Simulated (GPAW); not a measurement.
TiAl3:

```
Ti Al
1.0
     5.06249    0.00000    0.00000
     2.17669    4.57065    0.00000
    -3.61959   -2.28532    2.70271
Ti Al
1 3
Cartesian
  0.0000 0.0000 0.0000
  1.0883 2.2853 1.3514
  2.5312 0.0000 1.3514
  3.6196 2.2853 0.0000
```

The cell comes from a database or a generator and needn't be the stable form of this composition.

| Item | Value |
| --- | --- |
| Program | GPAW 26.7.0 |
| Task | relaxation of cell and atoms |
| Functional | PBE |
| Potentials or basis | GPAW PAW data sets (gpaw-data 1.2.1) |
| Cutoff | 600 eV |
| Basis | pw |
| k mesh | 6 × 6 × 6 |
| Occupations | fermi-dirac, width 0.05 eV |
| Spin | no spin polarisation |

At the start: pressure 2.2 GPa; volume 15.63 Å³/atom.

Q: How do energy, volume and symmetry change on relaxing?

A: Over 3 steps the energy falls by 2.5 meV/atom and the volume is 15.94 Å³/atom (+1.9 %); space group I4/mmm (No. 139, to 0.05 Å).

Step by step:
| step | energy change (eV) | largest force (eV/Å) | pressure (GPa) | volume (Å³) |
| --- | --- | --- | --- | --- |
| 1 | 0.0000 | 0.0000 | 2.17 | 62.54 |
| 2 | -0.0021 | 0.0000 | 1.91 | 62.68 |
| 3 | -0.0100 | 0.0000 | 0.04 | 63.75 |

Final structure:
```
Ti Al
1.0
     5.09574    0.00092    0.00000
     2.19182    4.60027    0.00000
    -3.64378   -2.30059    2.71969
Ti Al
1 3
Direct
  0.00000 0.00000 0.00000
  0.25000 0.75000 0.50000
  0.75000 0.25000 0.50000
  0.50000 0.50000 0.00000
```

Caveat: the k mesh is coarse (spacing up to 0.39 Å⁻¹), so the values aren't converged; the real-space grid changes only in steps as the cell moves.

The PBE cell relaxation behind this (4 atoms in its input) needed 1.8 min on one thread of Arm Neoverse V2. The host was shared with other jobs, which can slow a run.
